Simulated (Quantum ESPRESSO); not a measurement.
# CrSe2 (P-3m1) in Quantum ESPRESSO: Hubbard U by linear response with LDA+U

Aim: the Hubbard U by linear response of CrSe2 with LDA+U.

Program: Quantum ESPRESSO 7.5. These are calculated values, not measurements. Logs are shortened: lines on timing, memory, paths and dates and some standing lists are left out, and cuts for length are marked.

### Step 1. The crystal as given

Symmetry: P-3m1, No. 164, trigonal system. The conventional cell has a = 3.528 Å, b = 3.528 Å, c = 5.773 Å, α = 90.00°, β = 90.00°, γ = 120.00°. Cr (site symmetry -3m) has 6 Se at 2.49 Å as nearest neighbours. Se (site symmetry 3m) is surrounded by 3 Cr at 2.49 Å.

The cell comes from a database or a generator and needn't be the stable form of this composition.

### Step 2. Hubbard U by linear response, LDA+U, collinear spin, ferromagnetic start

pw.in

```
&CONTROL
  calculation = 'scf'
  prefix = 'pwscf'
  outdir = './tmp'
  pseudo_dir = './pseudo'
  tprnfor = .true.
  tstress = .true.
  disk_io = 'low'
/
&SYSTEM
  ibrav = 0
  nat = 3
  ntyp = 2
  ecutwfc = 36
  ecutrho = 216
  nbnd = 23
  occupations = 'smearing'
  smearing = 'mv'
  degauss = 0.01469973
  nspin = 2
  starting_magnetization(1) = 0.2143
  starting_magnetization(2) = 0
/
&ELECTRONS
  conv_thr = 6d-10
  electron_maxstep = 120
  mixing_beta = 0.3
/
ATOMIC_SPECIES
Cr    51.9961 Cr.LDA_PW-JTH.UPF
Se    78.9710 Se.LDA_PW-JTH.UPF
CELL_PARAMETERS angstrom
   3.5280658036    0.0000000000    0.0000000000
  -1.7640329018    3.0553946121    0.0000000000
   0.0000000000    0.0000000000    5.7730268628
ATOMIC_POSITIONS crystal
Cr     0.0000000000    0.0000000000    0.0000000000
Se     0.3333333333    0.6666666667    0.2471489900
Se     0.6666666667    0.3333333333    0.7528510100
K_POINTS automatic
8 8 4 0 0 0
HUBBARD {ortho-atomic}
U Cr-3d 0.0001
```

scf2.in

```
&CONTROL
  calculation = 'scf'
  prefix = 'pwscf'
  outdir = './tmp'
  pseudo_dir = './pseudo'
  tprnfor = .true.
  tstress = .true.
  disk_io = 'low'
/
&SYSTEM
  ibrav = 0
  nat = 3
  ntyp = 2
  ecutwfc = 36
  ecutrho = 216
  nbnd = 23
  occupations = 'smearing'
  smearing = 'mv'
  degauss = 0.01469973
  nspin = 2
  starting_magnetization(1) = 0.2143
  starting_magnetization(2) = 0
/
&ELECTRONS
  conv_thr = 1d-13
  electron_maxstep = 120
  mixing_beta = 0.3
  startingpot = 'file'
  startingwfc = 'file'
/
ATOMIC_SPECIES
Cr    51.9961 Cr.LDA_PW-JTH.UPF
Se    78.9710 Se.LDA_PW-JTH.UPF
CELL_PARAMETERS angstrom
   3.5280658036    0.0000000000    0.0000000000
  -1.7640329018    3.0553946121    0.0000000000
   0.0000000000    0.0000000000    5.7730268628
ATOMIC_POSITIONS crystal
Cr     0.0000000000    0.0000000000    0.0000000000
Se     0.3333333333    0.6666666667    0.2471489900
Se     0.6666666667    0.3333333333    0.7528510100
K_POINTS automatic
8 8 4 0 0 0
HUBBARD {ortho-atomic}
U Cr-3d 0.0001
```

hp.in

```
&INPUTHP
  prefix = 'pwscf'
  outdir = './tmp'
  nq1 = 1
  nq2 = 1
  nq3 = 1
  conv_thr_chi = 1d-06
  niter_max = 80
  iverbosity = 1
  alpha_mix(1) = 0.15
/
```

Potentials or basis: JTH 2.0 LDA.

The run is started by

```console
> OMP_NUM_THREADS=1 pw.x -in pw.in > pw.out
> OMP_NUM_THREADS=1 pw.x -in scf2.in > scf2.out
> OMP_NUM_THREADS=1 hp.x -in hp.in > hp.out
```

pw.out:

```text
This program is part of the open-source Quantum ESPRESSO suite
     for quantum simulation of materials; please cite
         "P. Giannozzi et al., J. Phys.:Condens. Matter 21 395502 (2009);
         "P. Giannozzi et al., J. Phys.:Condens. Matter 29 465901 (2017);
         "P. Giannozzi et al., J. Chem. Phys. 152 154105 (2020);
     in publications or presentations arising from this work. More details at

     file Cr.LDA_PW-JTH.UPF: wavefunction(s)  3S 4S 3P 0P 3D 0D renormalized
     file Se.LDA_PW-JTH.UPF: wavefunction(s)  0S 4P 0P renormalized
     Message from routine setup:
     using ibrav=0 with symmetry is DISCOURAGED, use correct ibrav instead

     G-vector sticks info
     --------------------
     sticks:   dense  smooth     PW     G-vecs:    dense   smooth      PW
     Sum         661     439    139                22575    12287    2093

     Using Slab Decomposition

     bravais-lattice index     =            0
     lattice parameter (alat)  =       6.6671  a.u.
     unit-cell volume          =     419.9564 (a.u.)^3
     number of atoms/cell      =            3
     number of atomic types    =            2
     number of electrons       =        26.00
     number of Kohn-Sham states=           23
     kinetic-energy cutoff     =      36.0000  Ry
     charge density cutoff     =     216.0000  Ry
     scf convergence threshold =      6.0E-10
     mixing beta               =       0.3000
     number of iterations used =            8  plain     mixing
     Exchange-correlation= SLA PW NOGX NOGC
                           (   1   4   0   0   0   0   0)
     Hubbard projectors: ortho-atomic
     Hubbard parameters of DFT+U (Dudarev formulation) in eV:
     U(Cr-3d) =  0.0001

     Internal variables: lda_plus_u =T, lda_plus_u_kind = 0

     Internal variables: orbital_resolved =F, hub_pot_fix =F, apply_U = F

     celldm(1)=   6.667078  celldm(2)=   0.000000  celldm(3)=   0.000000
     celldm(4)=   0.000000  celldm(5)=   0.000000  celldm(6)=   0.000000

     crystal axes: (cart. coord. in units of alat)
               a(1) = (   1.000000   0.000000   0.000000 )
               a(2) = (  -0.500000   0.866025   0.000000 )
               a(3) = (   0.000000   0.000000   1.636315 )

     reciprocal axes: (cart. coord. in units 2 pi/alat)
               b(1) = (  1.000000  0.577350 -0.000000 )
               b(2) = (  0.000000  1.154701  0.000000 )
               b(3) = (  0.000000 -0.000000  0.611129 )

     PseudoPot. # 1 for Cr read from file:
     Cr.LDA_PW-JTH.UPF
     Pseudo is Projector augmented-wave + core cor, Zval = 14.0
     Generated using ATOMPAW code
     Shape of augmentation charge: SINC**2
     Using radial grid of 1031 points,  6 beta functions with:
                l(1) =   0
                l(2) =   0
                l(3) =   1
                l(4) =   1
                l(5) =   2
                l(6) =   2
     Q(r) pseudized with 0 coefficients

     PseudoPot. # 2 for Se read from file:
     Se.LDA_PW-JTH.UPF
     Pseudo is Projector augmented-wave + core cor, Zval =  6.0
     Generated using ATOMPAW code
     Shape of augmentation charge: BESSEL
     Using radial grid of 1059 points,  4 beta functions with:
                l(1) =   0
                l(2) =   0
                l(3) =   1
                l(4) =   1
     Q(r) pseudized with 0 coefficients

     atomic species   valence    mass     pseudopotential
     Cr               14.00    51.99610     Cr( 1.00)
     Se                6.00    78.97100     Se( 1.00)

     Starting magnetic structure
     atomic species   magnetization
     Cr              0.214
     Se              0.000

     12 Sym. Ops., with inversion, found

   Cartesian axes

     site n.     atom                  positions (alat units)
         1        Cr     tau(   1) = (   0.0000000   0.0000000   0.0000000  )
         2        Se     tau(   2) = (  -0.0000000   0.5773503   0.4044136  )
         3        Se     tau(   3) = (   0.5000000   0.2886751   1.2319014  )

     number of k points=    35  Marzari-Vanderbilt smearing, width (Ry)=  0.0147
                       cart. coord. in units 2pi/alat
        k(    1) = (   0.0000000   0.0000000   0.0000000), wk =   0.0039062
        k(    2) = (   0.0000000   0.0000000   0.1527823), wk =   0.0078125
        k(    3) = (   0.0000000   0.0000000  -0.3055646), wk =   0.0039062
        k(    4) = (   0.0000000   0.1443376   0.0000000), wk =   0.0234375
        k(    5) = (   0.0000000   0.1443376   0.1527823), wk =   0.0234375
        k(    6) = (   0.0000000   0.1443376  -0.3055646), wk =   0.0234375
[... 27 lines left out ...]
        k(   34) = (  -0.1250000   0.3608439  -0.1527823), wk =   0.0468750
        k(   35) = (  -0.1250000   0.5051815  -0.1527823), wk =   0.0468750

     Dense  grid:    22575 G-vectors     FFT dimensions: (  32,  32,  54)

     Smooth grid:    12287 G-vectors     FFT dimensions: (  25,  25,  45)

     Check: negative core charge=   -0.000007
     Generating pointlists ...
     new r_m :   0.2908 (alat units)  1.9386 (a.u.) for type    1
     new r_m :   0.2908 (alat units)  1.9386 (a.u.) for type    2

     Initial potential from superposition of free atoms

     starting charge      25.9987, renormalised to      26.0000

     negative rho (up, down):  1.359E-04 1.801E-04

     STARTING HUBBARD OCCUPATIONS:

     =================== HUBBARD OCCUPATIONS ===================
     ------------------------ ATOM    1 ------------------------
     Tr[ns(  1)] (up, down, total) =   5.00000  0.00000  5.00000
     Atomic magnetic moment for atom   1 =   5.00000
     SPIN  1
     eigenvalues:
       1.000  1.000  1.000  1.000  1.000
     eigenvectors (columns):
       1.000  0.000  0.000  0.000  0.000
       0.000  1.000  0.000  0.000  0.000
       0.000  0.000  1.000  0.000  0.000
       0.000  0.000  0.000  1.000  0.000
       0.000  0.000  0.000  0.000  1.000
     occupation matrix ns (before diag.):
       1.000  0.000  0.000  0.000  0.000
       0.000  1.000  0.000  0.000  0.000
[... 6 lines left out ...]
     eigenvectors (columns):
       1.000  0.000  0.000  0.000  0.000
       0.000  1.000  0.000  0.000  0.000
       0.000  0.000  1.000  0.000  0.000
       0.000  0.000  0.000  1.000  0.000
       0.000  0.000  0.000  0.000  1.000
     occupation matrix ns (before diag.):
       0.000  0.000  0.000  0.000  0.000
       0.000  0.000  0.000  0.000  0.000
       0.000  0.000  0.000  0.000  0.000
       0.000  0.000  0.000  0.000  0.000
       0.000  0.000  0.000  0.000  0.000

     Number of occupied Hubbard levels =    5.0000

     Atomic wfc used for Hubbard projectors are orthogonalized

     Starting wfcs are   34 randomized atomic wfcs

     Self-consistent Calculation

     iteration #  1     ecut=    36.00 Ry     beta= 0.30
     Davidson diagonalization with overlap
     ethr =  1.00E-02,  avg # of iterations =  6.1

     =================== HUBBARD OCCUPATIONS ===================
     ------------------------ ATOM    1 ------------------------
     Tr[ns(  1)] (up, down, total) =   2.72354  0.76076  3.48430
     Atomic magnetic moment for atom   1 =   1.96278
     SPIN  1
     eigenvalues:
       0.368  0.368  0.529  0.729  0.729
     eigenvectors (columns):
       0.000 -0.000  1.000  0.000  0.000
      -0.731 -0.393  0.000 -0.171 -0.532
      -0.393  0.731  0.000 -0.532  0.171
      -0.265  0.492 -0.000  0.789 -0.255
[... 165 lines left out ...]
     iteration # 13     ecut=    36.00 Ry     beta= 0.30
     Davidson diagonalization with overlap
     ethr =  4.58E-11,  avg # of iterations =  1.7

     negative rho (up, down):  1.808E-04 5.197E-04

     Magnetic moment per site  (integrated on atomic sphere of radius R)
     atom   1 (R=0.291)  charge= 12.1044  magn=  2.3141
     atom   2 (R=0.291)  charge=  3.6756  magn= -0.1515
     atom   3 (R=0.291)  charge=  3.6756  magn= -0.1515

     End of self-consistent calculation

     =================== HUBBARD OCCUPATIONS ===================
     ------------------------ ATOM    1 ------------------------
     Tr[ns(  1)] (up, down, total) =   3.75180  1.23376  4.98557
     Atomic magnetic moment for atom   1 =   2.51804
     SPIN  1
     eigenvalues:
       0.582  0.582  0.857  0.857  0.874
     eigenvectors (columns):
       0.000 -0.000  0.000 -0.000  1.000
      -0.753 -0.358  0.173 -0.524 -0.000
      -0.358  0.753  0.524  0.173 -0.000
      -0.237  0.498 -0.792 -0.262  0.000
      -0.498 -0.237 -0.262  0.792  0.000
     occupation matrix ns (before diag.):
       0.874  0.000  0.000  0.000  0.000
       0.000  0.666  0.000 -0.000 -0.126
[... 6 lines left out ...]
     eigenvectors (columns):
       1.000 -0.000  0.000 -0.000  0.000
       0.000  0.286 -0.458 -0.784 -0.306
      -0.000  0.458  0.286 -0.306  0.784
      -0.000 -0.714 -0.446 -0.197  0.503
      -0.000 -0.446  0.714 -0.503 -0.197
     occupation matrix ns (before diag.):
       0.145  0.000  0.000  0.000  0.000
       0.000  0.320  0.000 -0.000  0.104
       0.000  0.000  0.320  0.104  0.000
       0.000 -0.000  0.104  0.224 -0.000
       0.000  0.104  0.000 -0.000  0.224

     Number of occupied Hubbard levels =    4.9856

 ------ SPIN UP ------------

          k = 0.0000 0.0000 0.0000 (  1521 PWs)   bands (ev):

   -64.1932 -35.8660 -35.8586 -35.8586  -6.3897  -4.6522   2.2750   4.7791
     4.7791   6.6184   6.6184   7.0308   8.3838   8.3838   8.5026  10.3645
    10.3645  13.3441  13.6094  16.8894  16.8894  18.7752  19.9610
[... 75 lines left out ...]
   -64.1914 -35.8845 -35.8652 -35.8616  -4.6614  -4.4925   2.2864   3.4521
     4.8102   4.8965   5.8721   6.4315   6.7782   7.1395   7.4475  10.0187
    10.1940  12.9354  13.9551  15.8907  16.5589  17.5007  19.0276

          k = 0.0000-0.5774-0.3056 (  1524 PWs)   bands (ev):

   -64.1914 -35.8846 -35.8652 -35.8615  -4.6358  -4.5035   2.2279   3.0973
     4.8281   4.9031   6.4966   6.6246   6.7753   7.1392   7.4120   9.8973
    10.2916  13.2555  13.3050  14.7695  16.2466  18.7518  20.2713

          k = 0.1250 0.2165 0.0000 (  1535 PWs)   bands (ev):
[... 115 lines left out ...]
   -64.1914 -35.8825 -35.8673 -35.8617  -4.6804  -4.4877   2.6162   3.4997
     4.8175   4.8893   5.4660   5.6843   7.1589   7.2408   7.5306   9.6555
    10.2276  13.5616  15.0222  16.0887  16.3124  17.1282  19.7127

 ------ SPIN DOWN ----------

          k = 0.0000 0.0000 0.0000 (  1521 PWs)   bands (ev):

   -61.7697 -33.5312 -33.4918 -33.4918  -6.4487  -4.7732   2.4504   5.5553
     5.5553   8.2746   8.2746   8.3895   8.6302   8.6302   8.9928  11.1855
    11.1855  13.4862  13.8089  17.1304  17.1304  19.2566  20.3410
[... 75 lines left out ...]
   -61.7676 -33.5259 -33.5224 -33.4995  -4.7689  -4.5936   2.4858   3.4918
     5.2311   5.5506   6.1480   6.4297   8.3366   9.3939   9.6383  11.1454
    11.1783  13.2195  14.2889  16.1020  16.9688  17.7238  19.2114

          k = 0.0000-0.5774-0.3056 (  1524 PWs)   bands (ev):

   -61.7676 -33.5258 -33.5225 -33.4995  -4.7336  -4.6159   2.4375   3.1056
     5.4547   5.4762   6.6074   6.7517   8.2212   9.3880   9.6277  10.8874
    11.4826  13.2977  13.6861  14.8893  16.9588  19.0452  20.3780

          k = 0.1250 0.2165 0.0000 (  1535 PWs)   bands (ev):
[... 115 lines left out ...]
   -61.7676 -33.5259 -33.5202 -33.5019  -4.7877  -4.5877   2.8096   3.5852
     5.2109   5.4238   5.7260   5.9669   8.8097   9.3877   9.5899  10.7172
    11.3359  13.8201  15.3631  16.3157  16.5628  17.4212  19.8392

     the Fermi energy is     7.7397 ev

!    total energy              =    -609.99986715 Ry
     total all-electron energy =      -609.999867 Ry
     estimated scf accuracy    <          4.4E-10 Ry
     smearing contrib. (-TS)   =       0.00050231 Ry
     internal energy E=F+TS    =    -610.00036946 Ry

     The total energy is F=E-TS. E is the sum of the following terms:
     one-electron contribution =    -139.10581628 Ry
     hartree contribution      =      74.47074072 Ry
     xc contribution           =     -41.72518792 Ry
     ewald contribution        =    -119.50823393 Ry
     Hubbard energy            =       0.00000627 Ry
     one-center paw contrib.   =    -384.13187833 Ry

     total magnetization       =     2.14 Bohr mag/cell
     absolute magnetization    =     2.97 Bohr mag/cell

     convergence has been achieved in  13 iterations

     negative rho (up, down):  1.808E-04 5.197E-04

     Forces acting on atoms (cartesian axes, Ry/au):

     atom    1 type  1   force =     0.00000000    0.00000000    0.00000000
     atom    2 type  2   force =     0.00000000    0.00000000   -0.01036875
     atom    3 type  2   force =     0.00000000    0.00000000    0.01036875

     Total force =     0.014664     Total SCF correction =     0.000006

     Computing stress (Cartesian axis) and pressure

     negative rho (up, down):  1.808E-04 5.197E-04
          total   stress  (Ry/bohr**3)                   (kbar)     P=      -67.60
  -0.00049333  -0.00000000   0.00000000          -72.57       -0.00        0.00
  -0.00000000  -0.00049333   0.00000000           -0.00      -72.57        0.00
   0.00000000   0.00000000  -0.00039188            0.00        0.00      -57.65

=------------------------------------------------------------------------------=
   JOB DONE.
=------------------------------------------------------------------------------=
```

Run time: 3.9 min. Hardware: 1 thread of Arm Neoverse V2, shared host; peak memory 0.17 GiB.

What came out:

- Free energy: -8299.4710 eV
- Largest force: 0.267 eV/Å
- Band gap on the k mesh: none (metal or under the smearing width)
- Net moment: 2.14 μB per cell
- Absolute moment: 2.97 μB per cell
- Site moments: Cr +2.31; Se -0.15 μB
- Valence electrons inside the program's atomic spheres: Cr 12.10; Se 3.68
- Hubbard U from linear response: 4.24 eV

Forces on the atoms (eV/Å):
```
Cr   0.000  0.000  0.000
Se   0.000  0.000 -0.267
Se   0.000  0.000  0.267
```

Eigenvalues of the final occupation matrices:
```tsv
site	spin	trace	eigenvalues
Cr 1 3d	1	3.75	0.58 0.58 0.86 0.86 0.87
Cr 1 3d	2	1.23	0.15 0.16 0.16 0.39 0.39
```

Hubbard U from linear response:
| site | manifold | U (eV) |
| --- | --- | --- |
| 1 | Cr-3d | 4.24 |
On the first site the bare response is -0.698 and the screened one -0.176 eV⁻¹.

Caveat: the cutoff is too short for stress, so the log's stress isn't used; the computed U isn't converged in cell size; the cutoff is low for these files, which shifts pressure and relaxed volume; a cell with one magnetic atom can't hold antiferromagnetic order, which such compounds often take. The state reached can hang on the start; a lower one may exist.
